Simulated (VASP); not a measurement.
# AlP (F-43m) in VASP: a series of runs, part 2 of 2

VASP 6.6.1.

## (4) Band structure, r2SCAN

INCAR

```
SYSTEM = AlP
  PREC = Accurate
  ENCUT = 520
  EDIFF = 1E-6
  ISMEAR = 0
  SIGMA = 0.03
  LREAL = .FALSE.
  LASPH = .TRUE.
  NELM = 80
  ALGO = Normal
  ISIF = 2
  LWAVE = .FALSE.
  LCHARG = .FALSE.
  METAGGA = R2SCAN
  LMIXTAU = .TRUE.
  NBANDS = 11
```

KPOINTS

```
Automatic mesh
0
G
  8 8 8
  0 0 0
```

POSCAR

```
AlP                                     
1.0
    0.0000000000      2.7357031041      2.7357031041
    2.7357031041      0.0000000000      2.7357031041
    2.7357031041      2.7357031041      0.0000000000
  Al              P             
     1     1
Direct
     0.0000000000000000    0.0000000000000000    0.0000000000000000
     0.2500000000000000    0.2500000000000000    0.2500000000000000
```

KPOINTS_OPT is that of step 3.

Potentials or basis: VASP PAW PBE potentials, release 64 (Al, P).

Started as:

```sh
$ cat potpaw_PBE.64/Al/POTCAR potpaw_PBE.64/P/POTCAR > POTCAR
$ mpirun -np 1 vasp_std > vasp.out
```

OUTCAR:

```text
SYSTEM = AlP
   PREC = Accurate
   ENCUT = 520
   EDIFF = 1E-6
   ISMEAR = 0
   LREAL = .FALSE.
   LASPH = .TRUE.
   NELM = 80
   ISIF = 2
   METAGGA = R2SCAN

 ion  position               nearest neighbor table
   1  0.000  0.000  0.000-   2 2.37   2 2.37   2 2.37   2 2.37
   2  0.250  0.250  0.250-   1 2.37   1 2.37   1 2.37   1 2.37

  LATTYP: Found a face centered cubic cell.
 ALAT       =     5.4714062082

  Lattice vectors:

 A1 = (   0.0000000000,   2.7357031041,   2.7357031041)
 A2 = (   2.7357031041,   0.0000000000,   2.7357031041)
 A3 = (   2.7357031041,   2.7357031041,   0.0000000000)

Analysis of symmetry for initial positions (statically):
=====================================================================
 Subroutine PRICEL returns:
 Original cell was already a primitive cell.

 Routine SETGRP: Setting up the symmetry group for a
 face centered cubic supercell.

 Subroutine GETGRP returns: Found 24 space group operations
 (whereof 24 operations were pure point group operations)
 out of a pool of 48 trial point group operations.

The static configuration has the point symmetry T_d .

Analysis of symmetry for dynamics (positions and initial velocities):
[... 175 lines left out ...]
      6       9.3171      0.00000
      7       9.3171      0.00000
      8       9.3171      0.00000
      9      13.6532      0.00000
     10      13.6532      0.00000
     11      15.5012      0.00000
[... 309 lines left out ...]
 k-point    24 :      -0.3750    0.2500    0.1250
  band No.  band energies     occupation
      1      -5.5503      2.00000
      2      -0.9186      2.00000
      3       1.7152      2.00000
      4       2.8330      2.00000
      5       8.7110      0.00000
      6       9.3395      0.00000
      7      11.7638      0.00000
      8      12.6121      0.00000
      9      14.0109      0.00000
     10      16.5537      0.00000
     11      17.8754      0.00000

 [... further k-points ...]

------------------------ aborting loop because EDIFF is reached ----------------------------------------

  FORCE on cell =-STRESS in cart. coord.  units (eV):
  Direction    XX          YY          ZZ          XY          YZ          ZX
  --------------------------------------------------------------------------------------
  -------------------------------------------------------------------------------------
  Total        0.0165598      0.0165598      0.0165598     -0.0000000     -0.0000000      0.0000000
  in kB        0.6479318      0.6479318      0.6479318     -0.0000000     -0.0000000      0.0000000
  external PRESSURE =       0.6479318 kB  Pullay stress =       0.0000000 kB

 VOLUME and BASIS-vectors are now :
 -----------------------------------------------------------------------------
  energy-cutoff  :      520.00
  volume of cell :       40.95
      direct lattice vectors                 reciprocal lattice vectors
     0.000000000  2.735703104  2.735703104    -0.182768371  0.182768371  0.182768371
     2.735703104  0.000000000  2.735703104     0.182768371 -0.182768371  0.182768371
     2.735703104  2.735703104  0.000000000     0.182768371  0.182768371 -0.182768371

 POSITION                                       TOTAL-FORCE (eV/Angst)
 -----------------------------------------------------------------------------------
      0.00000      0.00000      0.00000        -0.000000     -0.000000     -0.000000
      1.36785      1.36785      1.36785         0.000000      0.000000      0.000000
 -----------------------------------------------------------------------------------
    total drift:                                0.000004      0.000004      0.000004

  FREE ENERGIE OF THE ION-ELECTRON SYSTEM (eV)
  ---------------------------------------------------
  free  energy   TOTEN  =       -17.2095282580 eV

  energy  without entropy=      -17.2095282580  energy(sigma->0) =      -17.20952826
```

stdout:

```text
POSCAR found type information on POSCAR AlP
 POSCAR found :  2 types and       2 ions
 scaLAPACK will be used
 -----------------------------------------------------------------------------
|                                                                             |
|                                                                             |
|     You enforced a specific xc type in the INCAR file but a different       |
|     I HOPE YOU KNOW WHAT YOU ARE DOING!                                     |
|                                                                             |
 -----------------------------------------------------------------------------

 LDA part: xc-table for (None), standard interpolation
 POSCAR, INCAR and KPOINTS ok, starting setup
 FFT: planning ... GRIDC
 FFT: planning ... GRID_SOFT
 FFT: planning ... GRID
 WAVECAR not read
 entering main loop
 Start KPOINTS_OPT (optional k-point list driver)
k-point batch [1-29\202]
k-point batch [30-58\202]
k-point batch [59-87\202]
k-point batch [88-116\202]
k-point batch [117-145\202]
k-point batch [146-174\202]
k-point batch [175-202\202]
```

It took 1.9 min on 1 thread of Intel Xeon 6975P-C (Granite Rapids), shared host; peak memory 0.17 GiB.

Results:

| Quantity | Value |
| --- | --- |
| Free energy | -17.2095 eV |
| Pressure | 0.1 GPa |
| Band gap on the k mesh | 1.92 eV, indirect (least direct gap 3.95 eV) |
| Band gap along the path | 1.92 eV, indirect (least direct gap 3.95 eV) |

Levels at the corners of the path, in eV from the valence-band top:
| point | band 2 | band 3 | band 4 | band 5 | band 6 | band 7 |
| --- | --- | --- | --- | --- | --- | --- |
| Γ | 0.00 | 0.00 | 0.00 | 3.95 | 4.97 | 4.97 |
| X | -5.41 | -2.17 | -2.17 | 1.92 | 2.85 | 11.94 |
| X | -5.41 | -2.17 | -2.17 | 1.92 | 2.85 | 11.94 |
| W | -5.00 | -3.25 | -2.86 | 4.70 | 6.48 | 6.60 |
| W | -5.00 | -3.25 | -2.86 | 4.70 | 6.48 | 6.60 |
| K | -5.11 | -3.49 | -1.78 | 2.81 | 5.56 | 9.07 |
| K | -5.11 | -3.49 | -1.78 | 2.81 | 5.56 | 9.07 |
| Γ | 0.00 | 0.00 | 0.00 | 3.95 | 4.97 | 4.97 |
| Γ | 0.00 | 0.00 | 0.00 | 3.95 | 4.97 | 4.97 |
| L | -5.64 | -0.79 | -0.79 | 3.30 | 5.22 | 5.22 |
| L | -5.64 | -0.79 | -0.79 | 3.30 | 5.22 | 5.22 |
| U | -5.11 | -3.49 | -1.78 | 2.81 | 5.56 | 9.07 |
| U | -5.11 | -3.49 | -1.78 | 2.81 | 5.56 | 9.07 |
| W | -5.00 | -3.25 | -2.86 | 4.70 | 6.48 | 6.60 |
| W | -5.00 | -3.25 | -2.86 | 4.70 | 6.48 | 6.60 |
| L | -5.64 | -0.79 | -0.79 | 3.30 | 5.22 | 5.22 |
| L | -5.64 | -0.79 | -0.79 | 3.30 | 5.22 | 5.22 |
| K | -5.11 | -3.49 | -1.78 | 2.81 | 5.56 | 9.07 |
| U | -5.11 | -3.49 | -1.78 | 2.81 | 5.56 | 9.07 |
| X | -5.41 | -2.17 | -2.17 | 1.92 | 2.85 | 11.94 |

Caveat: the PAW data sets were made with another functional, which shifts forces and pressure a little.

## (5) Summary

```csv
level,potentials or basis,gap on the mesh (eV),pressure (GPa)
PBE,"VASP PAW PBE potentials, release 64 (Al, P)",1.59,1.6
LDA,"VASP PAW LDA potentials, release 64 (Al, P)",1.45,-1.7
r2SCAN,"VASP PAW PBE potentials, release 64 (Al, P)",1.92,0.1
```

Alike in all rows: task band structure; no spin polarisation; cell as given; k mesh 8 × 8 × 8; cutoff (eV) 520; smearing gaussian 0.03 eV.

Caveats: the PAW data sets were made with another functional, which shifts forces and pressure a little (some runs).

Absolute energies hang on the potentials; compare differences alone.

## (6) How close it comes

Step 2. Against the measured gap of AlP, 2.505 eV (indirect; 4.2 K; a printed reference work, data compilation), the calculated 1.59 eV is off by -0.91 eV. The value is that of PBE, without temperature or zero-point motion. Semilocal functionals fall short of measured gaps as a rule.

Step 3. Against the measured gap of AlP, 2.505 eV (indirect; 4.2 K; a printed reference work, data compilation), the calculated 1.45 eV is off by -1.05 eV. The value is that of LDA, without temperature or zero-point motion. Semilocal functionals fall short of measured gaps as a rule.

Step 4. A measured gap of AlP is 2.505 eV (indirect; 4.2 K; a printed reference work, data compilation); the calculated 1.92 eV misses it by -0.58 eV. The value is that of r2SCAN, without temperature or zero-point motion.
